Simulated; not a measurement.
# What DFT gives for ReSe2

```xyz
12
Lattice="6.7427 0.0000 0.0000 -3.2074 5.8006 0.0000 -0.2145 -2.1033 6.4154" Properties=species:S:1:pos:R:3 pbc="T T T"
Se    0.8160    2.3592    1.4293
Se    2.5048    1.3381    4.9860
Re    0.9560    0.7238    3.1673
Re    2.3648    2.9734    3.2481
Se   -0.7596    5.2350    1.4242
Se    4.0804   -1.5378    4.9912
Se   -2.5018    4.2475    4.5479
Se    5.8227   -0.5502    1.8675
Se   -0.8982    1.3472    4.5479
Se    4.2190    2.3501    1.8675
Re   -0.4622    3.2957    3.1711
Re    3.7830    0.4016    3.2443
```

Single point with a composed functional ({exchange: {pbe: {weight: 1.0, kappa: 0.592, mu: 0.1352}}, correlation: lda}), no spin polarisation. Cutoff 420 eV, PAW datasets, 3×3×3 Γ-centred k mesh, fermi-dirac filling (width 0.1 eV).

- Stress: The pressure is 9.0 GPa (compression positive), so with the atoms held at these fractions the cell would first expand; the forces are large, so a full relaxation may end otherwise. The principal stresses 7.0, 7.3, 12.6 GPa differ, so its shape would change too.
- Contacts: Se–Re at 2.35 Å: least valence density 0.74 e/Å³ and ELF 0.46 there. Re–Re at 2.66 Å: least valence density 0.55 e/Å³ and ELF 0.50 there. Both are smooth PAW fields, read partly inside the augmentation spheres.
- Charges: Bader charges in e: Re +0.73, Se -0.45 to -0.30. In the mean Re gives up most and Se takes most.
- Band edges: Within 0.7 eV of the edges, the states project mainly on Re d (52 %) and Se p (45 %) below the gap and on Re d (67 %) and Se p (28 %) above it.
- Electronic structure: The gap on the k mesh is 0.80 eV; the mesh may miss the band edges, so the true gap of this level can be smaller.

Origin: a database entry at a rescaled volume. Caveats: an odd or shifted mesh can miss the band edges, so this level's true gap may be smaller; no spin-orbit coupling, which can shift this gap by tenths of an eV; forces this large suggest misplaced atoms in the database entry; atoms or cell far from equilibrium; forces of this functional can be a tenth off on these datasets.

Run time: the run behind this (12 atoms in its input) took 3.1 min of wall time on one thread (processor not recorded). The program was a development build.
